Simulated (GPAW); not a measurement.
Write an ASE script for GPAW 26.7.0 that does the following.

```
Task                : single point
Functional          : LDA
Potentials or basis : the program's PAW data sets (release 1.2.1) made for this functional
Cutoff              : 600 eV
Basis               : pw
k mesh              : 9 × 9 × 2
Occupations         : gaussian, width 0.05 eV
Spin                : no spin polarisation
Maxiter             : 150
```

Crystal: Te2W.

```xyz
6
Lattice="3.5615 0.0000 0.0000 -1.7808 3.0844 0.0000 0.0000 0.0000 14.8472" Properties=species:S:1:pos:R:3 pbc="T T T"
W     1.7808    1.0281   11.1354
W     0.0000    2.0563    3.7118
Te    0.0000    2.0563    9.3417
Te    1.7808    1.0281    5.5056
Te    1.7808    1.0281    1.9180
Te    0.0000    2.0563   12.9292
```

Measurements of this composition are mostly on another form, of space group No. 31.

The input as run:

run.py

```python
from ase import Atoms
from ase.dft.bandgap import bandgap
from ase.io import write
from ase.units import GPa
from gpaw import GPAW, PW

atoms = Atoms(['W', 'W', 'Te', 'Te', 'Te', 'Te'],
              cell=[[3.5615466478, 0.0, 0.0],
                    [-1.7807733239, 3.0843898738, 0.0],
                    [0.0, 0.0, 14.8472257]],
              scaled_positions=[[0.6666666667, 0.3333333333, 0.75],
                                [0.3333333333, 0.6666666667, 0.25],
                                [0.3333333333, 0.6666666667, 0.6291849],
                                [0.6666666667, 0.3333333333, 0.3708151],
                                [0.6666666667, 0.3333333333, 0.1291849],
                                [0.3333333333, 0.6666666667, 0.8708151]],
              pbc=True)

calc = GPAW(mode=PW(600),
            xc='LDA',
            kpts={'size': (9, 9, 2), 'gamma': True},
            occupations={'name': 'methfessel-paxton', 'order': 0, 'width': 0.05},
            nbands=46,
            convergence={'density': 1e-05, 'energy': 1e-05},
            maxiter=150,
            txt='gpaw.txt')
atoms.calc = calc
energy = atoms.get_potential_energy()
forces = atoms.get_forces()
stress = atoms.get_stress()
calc.write('gs.gpw')
write('result.traj', atoms)
print(f'Energy: {energy:.6f} eV')
print('Forces (eV/A):')
print(forces.round(4))
print('Stress (GPa):', (stress / GPa).round(3))
print('Fermi level:', round(calc.get_fermi_level(), 4), 'eV')
print(f'Gap: {bandgap(calc)[0]:.4f} eV, direct: {bandgap(calc, direct=True)[0]:.4f} eV')
```

Potentials or basis: the program's PAW data sets (release 1.2.1) made for this functional, pw.

The run is started by

```console
$ OMP_NUM_THREADS=1 python run.py
```

Results of the run:

The pressure is -5.1 GPa, the largest force is 0.394 eV/Å and the band gap on the k mesh is 0.94 eV, direct.

Caveat: spin-orbit coupling is left out, which moves the levels of the heavy elements; an odd mesh through Γ misses points on the zone boundary, where band edges often lie.

Wall time 2.7 min on 1 thread of Arm Neoverse V1 (shared host), peak memory 0.32 GiB.
